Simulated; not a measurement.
**NaTaO3 — ²³Na NMR of the central transition**

Cell: a Materials Project structure (computed, not necessarily an observed phase).

Space group Cmcm (No. 63); a = 7.7255, b = 7.8077, c = 7.8203 Å.

| site | Wyckoff | site symmetry | x | y | z |
| --- | --- | --- | --- | --- | --- |
| Na1 | 4c | m2m | 0.5000 | 0.5118 | 0.2500 |
| Na3 | 4c | m2m | 0.5000 | 0.0024 | 0.2500 |
| Ta | 8d | -1 | 0.2500 | 0.7500 | 0.5000 |
| O9 | 8g | ..m | 0.7084 | 0.7435 | 0.2500 |
| O13 | 8f | m.. | 0.5000 | 0.2916 | 0.0404 |
| O17 | 8e | 2.. | 0.2935 | 0.0000 | 0.5000 |

One atom of each set is listed; the run and its k-mesh use a cell of 20 atoms with edges of 5.49, 5.49, 7.82 Å.

Method: Kohn–Sham DFT, PBE, plane waves and PAW, scalar-relativistic, 420 eV cutoff, Γ-centred 4×4×3 k-points, Fermi–Dirac smearing 0.02 eV.

²³Na has I = 3/2 and Q = 104.0 mb (Pyykkö 2018); at 21.1 T its Larmor frequency is ν₀ = 237.8 MHz. Only the quadrupole interaction is simulated: positions count from each site's isotropic chemical shift, and J coupling is left out, as are shift anisotropy and dipolar coupling, which fast spinning averages.

Q: What does the ²³Na spectrum (fast magic-angle spinning) show for each site?

A: 

```tsv
site	first shell	C_Q (MHz)	η	P_Q (MHz)	δ_QIS (ppm)	breadth (kHz)
Na1	4 O at 2.38–2.42 Å; also 8 O at 2.74–3.08 Å	-2.50	0.78	2.74	-3.33	1.80
Na3	12 O at 2.52–3.23 Å	1.28	0.69	1.38	-0.838	0.458
```

δ_QIS = −(ν_Q²/30ν₀²)[I(I+1) − 3/4](1 + η²/3) × 10⁶ ppm with ν_Q = 3|C_Q|/[2I(2I−1)]; it falls as 1/B₀² in ppm, and the breadth as 1/B₀ in kHz.

At this cell the principal stresses reach 5 GPa in size with PBE, which can matter for small gradients.

Hardware: 1 thread of Arm Neoverse V1 (aarch64; 8 cores open to the job, memory cap 3.0 GiB, no GPU), a shared host with a load of 0.3 a core. Wall time 32 s, CPU time 32 s, peak memory 0.65 GiB.
